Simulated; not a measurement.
The system is TiAs.

```
CELL_PARAMETERS angstrom
3.68019 0.00000 0.00000
-1.84009 3.18714 0.00000
0.00000 0.00000 6.02367
ATOMIC_POSITIONS crystal
As 0.33333 0.66667 0.25000
As 0.66667 0.33333 0.75000
Ti 0.00000 0.00000 0.00000
Ti 0.00000 0.00000 0.50000
```

The cell is a database's computed one.

Base run:

* Program: an electronic-structure code
* Functional: PBEsol
* Potentials or basis: built-in PAW
* Cutoff: 420 eV
* Density cutoff: 1680 eV
* k mesh: 8 × 8 × 5
* Occupations: fermi-dirac, width 0.05 eV
* Spin: no spin polarisation

Its results: band gap on the k mesh none (metal or under the smearing width); pressure -3.5 GPa.

**Question.** The run is repeated on the same cell with these changes: functional from PBEsol to r2SCAN; cutoff from 420 eV to 500 eV; density cutoff from 1680 eV to 2000 eV. What comes out?

**Answer.** Band gap on the k mesh none (metal or under the smearing width); pressure -0.1 GPa.

Caveats: the PAW data sets come from PBE, with cores solved anew for the run's functional, which leaves a small shift of forces and pressure.

Not every run made on this cell is shown here.

Wall-clock times with 4 atoms in the input: PBEsol band structure, 9.9 s on 2 threads of Arm Neoverse V1; r2SCAN band structure, 14 s on 2 threads of Arm Neoverse V2. The times give a sense of scale, and aren't a controlled comparison. The hosts were shared, and the program was a development build.
